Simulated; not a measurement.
What DFT gives for ScCuS2

```xyz
8
Lattice="1.8926 3.2781 0.0000 5.6778 -3.2781 0.0000 0.0000 0.0000 6.1827" Properties=species:S:1:pos:R:3 pbc="T T T"
S     1.8924   -1.0926    4.7978
S     5.6776   -1.0926    4.7978
S     3.7854   -2.1855    1.5717
S     1.8928    1.0926    1.5717
Cu    1.8924   -1.0926    2.5510
Cu    5.6776   -1.0926    2.5510
Sc    0.0000    0.0000    0.0000
Sc    3.7852    0.0000    0.0000
```

Method: r2SCAN, collinear spin; PAW, plane waves to 500 eV, 5×3×3 Γ-centred mesh, fermi-dirac occupations (width 0.1 eV), atoms fixed.

The state carries no moments; the state need not be the lowest.

(1) Which orbitals make up the band edges?

(2) What is the band gap?

(3) Which atom feels the largest force, and which way?

(4) Is the cell too large or too small?

(5) Which element gives electrons and which takes them?

Origin: a database entry at a rescaled volume. Caveats: the input typed no starting moments.

## Answers

(1) Within 0.7 eV of the edges, the states project mainly on Cu d (54 %) and S p (37 %) below the gap and on Sc d (83 %) above it.

(2) The gap is 1.13 eV, indirect or between spins (the least direct gap found is 1.40 eV).

(3) The largest is on S1 (and as large on other atoms): 0.36 eV/Å, components (0.00, 0.00, 0.36). It makes 180° with the line to a nearest neighbour, Cu5 at 2.25 Å, pointing away from it.

(4) The pressure is -4.6 GPa (compression positive), so with the atoms held at these fractions the cell would first shrink.

(5) Bader charges in e: Sc +1.86, Cu +0.57, S -1.23 to -1.20. In the mean Sc gives up most and S takes most.

The run behind this (8 atoms in its input) took 2.6 min of wall time on one thread (processor not recorded). The program was a development build.
